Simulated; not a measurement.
# Calculated O-17 NMR of the central transition for Al₅HO₈

Cell: an entry of the Crystallography Open Database (COD; perhaps a calculated or model structure), its atoms then relaxed with PBE in this cell.

```cif
data_Al5HO8
_symmetry_space_group_name_H-M 'P6_3mc'
_symmetry_Int_Tables_number 186
_cell_length_a 5.6153
_cell_length_b 5.6153
_cell_length_c 8.8241
_cell_angle_alpha 90.000
_cell_angle_beta 90.000
_cell_angle_gamma 120.000
loop_
_atom_site_label
_atom_site_type_symbol
_atom_site_symmetry_multiplicity
_atom_site_Wyckoff_symbol
_atom_site_fract_x
_atom_site_fract_y
_atom_site_fract_z
Al1 Al 6 c 0.3315 0.1657 0.1421
Al5 Al 2 b 0.3333 0.6667 0.3484
Al7 Al 2 b 0.6667 0.3333 0.4606
H H 2 a 0.0000 0.0000 0.9106
O13 O 6 c 0.1658 0.8342 0.2450
O17 O 6 c 0.0291 0.5145 0.5065
O21 O 2 a 0.0000 0.0000 0.5226
O23 O 2 b 0.6667 0.3333 0.2534
```

One atom of each set is listed.

Method: Kohn–Sham DFT, PBE, plane waves and PAW, scalar-relativistic, 420 eV cutoff, Γ-centred 4×4×2 k-points, Fermi–Dirac smearing 0.02 eV.

O-17 has I = 5/2 and Q = -25.58 mb (Pyykkö 2018); at 9.4 T its Larmor frequency is ν₀ = 54.3 MHz. Only the quadrupole interaction is simulated: positions count from each site's isotropic chemical shift, and J coupling is left out, as are shift anisotropy and dipolar coupling, which fast spinning averages.

Simulated pattern of one O site (fast magic-angle spinning, Gaussian broadening 0.07 kHz):

(offset (kHz), height): (-2.660, 0), (-2.542, 4), (-2.424, 8), (-2.305, 9), (-2.187, 9), (-2.069, 14), (-1.951, 28), (-1.833, 30), (-1.714, 34), (-1.596, 39), (-1.478, 54), (-1.360, 100), (-1.241, 74), (-1.123, 68), (-1.005, 69), (-0.887, 82), (-0.769, 88), (-0.650, 64), (-0.532, 54), (-0.414, 48), (-0.296, 43), (-0.177, 40), (-0.059, 14), (0.059, 0)

(1) Which |C_Q| and η does the pattern imply?

Results:

(1) The pattern spans 2.47 kHz before broadening and its centre of gravity is at -1.06 kHz, which fixes P_Q; the places of the horns and steps fix η. That gives P_Q = 3.10 MHz, |C_Q| = 2.97 MHz and η = 0.53, the values that the calculation gives site O13 (3 Al at 1.85–1.87 Å; also 1 H at 2.18 Å, 1 Al at 2.99 Å). The other sites have |C_Q| = 1.91, 6.35, 1.60 MHz. The sign of C_Q can't be read from the pattern.

At O13 V_zz stands upright on the plane through its three neighbours (within 3°).

The run behind this (28 atoms in its input) took 50 s (wall time) on one thread of Arm Neoverse V1. Command: `dft run input.yaml --threads 1 --pin off --max-ram 3072MiB --backend cpu --events-out ev --progress --plain --runs-dir out`. The host was shared, so the time is rough. The program was a development build.
